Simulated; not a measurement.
Crystal: FeI2.

```
I Fe
1.0
     4.04000    0.00000    0.00000
    -2.02000    3.49874    0.00000
     0.00000    0.00000    6.75000
I Fe
2 1
Cartesian
  2.0200 1.1662 5.0625
  0.0000 2.3325 1.6875
  0.0000 0.0000 0.0000
```

| Property | Result |
| --- | --- |
| Program | unnamed code |
| Task | relaxation of cell and atoms |
| Functional | RPBE |
| Dispersion | D4 |
| Potentials or basis | built-in PAW |
| Cutoff | 420 eV (not typed: the program's choice for these potentials) |
| k mesh | 8 × 8 × 4 |
| Occupations | fermi-dirac, width 0.05 eV |
| Spin | collinear spin, ferromagnetic start |
| Starting moments | [0.0, 0.0, 3.0] μB |

At the start: volume 31.80 Å³/atom.

**Question.** How do energy, volume and symmetry change on relaxing?

**Answer.** It ends after 5 steps and the volume is 29.23 Å³/atom (-8.1 %); space group P-3m1 (No. 164, to 0.05 Å); moment 4.00 μB per cell.

Step by step:
```
step  energy change (eV)  largest force (eV/Å)  volume (Å³)
   1              0.0000                0.5280        95.41
   2             -0.0668                0.4204        90.52
   3             -0.0977                0.0587        86.93
   4             -0.0983                0.0014        87.68
   5             -0.0965                0.0016        87.68
```

Final structure:
```
I Fe
1.0
     3.91787    0.00000    0.00000
    -1.95893    3.39297    0.00000
     0.00000    0.00000    6.59594
I Fe
2 1
Direct
  0.66667 0.33333 0.75302
  0.33333 0.66667 0.24698
  0.00000 0.00000 0.00000
```

Caveat: the plane-wave basis is chosen anew once the cell has moved, so the energies of steps on either side of that aren't comparable; the PAW data sets come from PBE, with cores solved anew for the run's functional, which leaves a small shift of forces and pressure.

The RPBE+D4 cell relaxation behind this (3 atoms in its input) needed 12 s of wall time on 2 threads of AMD EPYC 9R45 (Zen 5), with a peak memory of 0.58 GiB. Launch command: `dft run input.yaml --threads 2 --pin off --max-ram 5632MiB --backend cpu --events-out ev --progress --plain --runs-dir out`. The host was shared with other jobs. The program was a development build.
